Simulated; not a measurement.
# Elastic constants of LaSe (Fm-3m) under pressure

```
La Se
1.0
     0.00000    3.01032    3.01032
     3.01032    0.00000    3.01032
     3.01032    3.01032    0.00000
La Se
1 1
Cartesian
  0.0000 0.0000 0.0000
  3.0103 3.0103 3.0103
```

This is the zero-pressure cell. At each pressure cell and atoms are relaxed in this structure, and the constants are slopes of the stress at strains of ±0.005 with relaxed ions (the coefficients that govern stability under load). Level: PBEsol, PAW on the program's default frozen-core files (fitted under PBE), scalar-relativistic; k mesh 14×14×14, strains of ±0.005, Fermi-Dirac smearing of 0.080 eV, cutoff 420 eV. P is the pressure of the relaxed cell, less that of this one.

```csv
P (GPa),V/V₀,C11 (GPa),C12 (GPa),C44 (GPa)
0.00,1.0000,193.5,18.7,15.9
0.97,0.9878,204.7,19.7,15.5
2.00,?,?,?,?
4.04,0.9539,239.3,22.7,14.1
7.00,0.9263,271.4,25.4,12.6
10.00,0.9022,303.0,28.1,11.0
15.00,0.8680,353.9,32.5,7.9
```

Problem. Does the bulk modulus from the constants agree with the pressure-volume curve?

Solution. A third-order Birch-Murnaghan fit to the volumes shown (F against f, f = [(V₀/V)^(2/3) − 1]/2) gives B₀ = 77.0 GPa and B′ = 4.5. Its −V dP/dV stands beside (C11 + 2C12)/3:

```
P (GPa)  from P(V)  from the constants
   0.00       77.0                77.0
   0.97       81.3                81.4
   4.04       94.7                94.9
   7.00      107.3               107.4
  10.00      119.8               119.7
  15.00      140.1               139.6
```

Problem. What are the pressure derivatives at zero pressure?

Solution. Slopes at V₀ of quadratic fits in −ln(V/V₀) through the first four rows shown, divided by B₀: dC11/dP = 11.6, dC12/dP = 1.0, dC44/dP = -0.4. The mean slopes up to 4.0 GPa are 11.3, 1.0, -0.4; curvature and scatter of the constants part the two. The combination (dC11/dP + 2 dC12/dP)/3 = 4.5 stands against B′.

Problem. Fill the row at 2.00 GPa.

Solution. Cubic fits in −ln(V/V₀) through all rows shown give C11 = 216.5, C12 = 20.7, C44 = 15.1 GPa. Computed: V/V₀ = 0.9757, C11 (GPa) = 216.5, C12 (GPa) = 20.7, C44 (GPa) = 15.1.

Problem. Does a shear stiffness soften?

Solution. C44 goes from 15.9 to 7.9 GPa; (C11 − C12)/2 goes from 87.4 to 160.7 GPa. C44 softens under pressure, though the lattice stays mechanically stable over this range.

Known limits: no other phase was computed; many crystals of this kind change structure within this range, and rows or crossings beyond such a change describe a metastable lattice; frozen-core PAW files fitted under PBE, their cores solved anew for the functional of the run; responses of metals move with mesh and smearing; the softest shear constant rests on one k mesh, and a soft shear can herald a distortion on cooling; phonons weren't checked at these pressures.

Wall times with 2 atoms in the input: PBEsol relaxation (7 runs), 19 to 31 s each; PBEsol elastic-constant run (7 runs), 74 to 82 s each. They ran on one thread of Arm Neoverse V2. Launch command: `dft run input.yaml --threads 1 --pin off --max-ram 3072MiB --backend cpu --events-out ev --progress --plain --runs-dir out`. This isn't a like-for-like benchmark. The hosts were shared with other jobs. The program was a development build.
